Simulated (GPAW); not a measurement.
The system is SbAs.

```
Sb As
1.0
     2.03271    1.17359    3.71659
    -2.03271    1.17359    3.71659
     0.00000   -2.34718    3.71659
Sb As
1 1
Cartesian
  0.0000 0.0000 8.5954
  0.0000 0.0000 2.5544
```

The cell is a database's computed one.

| Item | Value |
| --- | --- |
| Program | GPAW 26.7.0 |
| Task | relaxation of cell and atoms |
| Functional | PBEsol |
| Potentials or basis | PAW data sets generated in the run's folder for this functional |
| Cutoff | 600 eV |
| Basis | pw |
| k mesh | 6 × 6 × 6 |
| Occupations | fermi-dirac, width 0.05 eV |
| Spin | no spin polarisation |

At the start: pressure -2.0 GPa; volume 26.60 Å³/atom.

**Question.** Where does the relaxation end?

**Answer.** Over 10 steps the energy falls by 13.6 meV/atom and the volume is 25.10 Å³/atom (-5.6 %); space group R3m (No. 160, to 0.05 Å).

Step by step:
| step | energy change (eV) | largest force (eV/Å) | pressure (GPa) | volume (Å³) |
| --- | --- | --- | --- | --- |
| 1 | 0.0000 | 0.0462 | -2.01 | 53.20 |
| 2 | -0.0046 | 0.0822 | -1.62 | 52.82 |
| 3 | -0.0159 | 0.2240 | 0.37 | 50.96 |
| 4 | -0.0178 | 0.1987 | 0.43 | 50.79 |
| 5 | -0.0253 | 0.0248 | 0.27 | 50.07 |
| 6 | -0.0257 | 0.0504 | 0.09 | 50.14 |
| 7 | -0.0263 | 0.0668 | -0.10 | 50.21 |
| 8 | -0.0268 | 0.0557 | -0.18 | 50.25 |
| 9 | -0.0271 | 0.0234 | -0.11 | 50.23 |
| 10 | -0.0271 | 0.0033 | -0.03 | 50.21 |

Final structure:
```xyz
2
Lattice="2.0241 1.1686 3.5375 -2.0241 1.1686 3.5375 0.0000 -2.3372 3.5375" Properties=species:S:1:pos:R:3 pbc="T T T"
Sb    0.0000    0.0000    8.1444
As    0.0000    0.0000    2.4679
```

Caveat: the real-space grid changes only in steps as the cell moves.

Timing: the PBEsol cell relaxation behind this (2 atoms in its input) needed 2.6 min on one thread of Arm Neoverse V2. The host was shared, so the time is rough.
